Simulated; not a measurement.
## Clamped-ion strain scan in TiMo

The calculation used DFT PBE, scalar-relativistic, plane waves, PAW. The runs took a 420 eV cutoff, a Γ-centred 18×18×12 mesh and Gaussian smearing (0.15 eV). No spin polarisation. Energies are free energies at this smearing, counted from the undisturbed cell; pressure is positive in compression.

The undisturbed cell (as given, not relaxed at this level; it stands at -0.3 GPa, and it needn't be the usual structure):

```yaml
crystal:
  lattice:
    - [1.59357, -2.36042, 0.00000]
    - [1.59357, 2.36042, 0.00000]
    - [0.00000, 0.00000, 4.25072]
  atoms:
    - { symbol: Ti, position: [0.50000, 0.50000, 0.50000] }
    - { symbol: Mo, position: [0.00000, 0.00000, 0.00000] }
```

The cell is strained by ε times the Voigt pattern (1, 1, 0, 0, 0, 0) (xx, yy, zz, yz, xz, xy; engineering shear) with fractional coordinates fixed. The cell is metallic on the mesh throughout.

```tsv
ε	ΔE (meV/atom)	stress summed along the pattern (GPa, tension positive)	pressure (GPa)
-0.1500	1229.4	-239.20	107.4
-0.0750	241.4	-78.84	36.6
0.0000	0.0	1.98	-0.3
0.0375	55.3	25.37	-11.1
0.1125	?	?	-23.5
0.1500	607.3	56.72	-26.6
```

Q: Give the withheld values.

A: ΔE (meV/atom) at ε = 0.1125: 378.3; stress summed along the pattern (GPa, tension positive) at ε = 0.1125: 50.86.

Timing: 6 of the runs behind this (PBE single point; inputs of 2 atoms) needed 13 to 20 s of wall time each (median 15 s), on one thread (processor not recorded). The program was a development build.
